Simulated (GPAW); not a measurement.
**Fitting the LDA energy curve of TiPd3**

Space group Pm-3m (No. 221). a = 3.820 Å, b = 3.820 Å, c = 3.820 Å, α = 90.00°, β = 90.00°, γ = 90.00°
| atom | site | symmetry | x | y | z |
| --- | --- | --- | --- | --- | --- |
| Pd | 3c | 4/mm.m | 0.5000 | 0.5000 | 0.0000 |
| Ti | 1a | m-3m | 0.0000 | 0.0000 | 0.0000 |

The cell was scaled at fixed shape and fractions and run with GPAW, the program's PAW data sets (release 1.2.1) made for this functional, cutoff 600 eV; LDA, k mesh 7 × 7 × 7 on the cell of 4 atoms, fermi-dirac occupations of 0.05 eV, no spin polarisation, no spin-orbit coupling. Energies are those that the program minimises, any entropy of the smearing included. For a metal such a mesh isn't converged to the digits shown.

```csv
V (Å³/atom),energy over the lowest row (meV/atom)
13.0996,57.19
13.3783,?
13.6570,9.72
13.9357,0.68
14.2145,0.00
14.4932,6.74
14.7719,20.04
```

Q: Fit the third-order Birch-Murnaghan form, give V0, B0 and B′, and predict the energy left open.

A: With y = (V0/V)^(2/3), E = E0 + (9 V0 B0/16) [(y - 1)³ B′ + (y - 1)² (6 - 4y)]. Least squares through the rows shown give V0 = 14.0980 Å³/atom, E0 = -0.67 meV, B0 = 226.2 GPa (1 eV/Å³ = 160.218 GPa) and B′ = 5.02, with a largest miss of 0.02 meV. At V = 13.3783 the form with these constants gives 28.14 meV; the run gave 28.16 meV an atom.

Timing: the LDA equation of state behind this (4 atoms in its input) took 6.4 min (wall time) on one thread of Arm Neoverse V1. The host was shared with other jobs, which can slow a run.
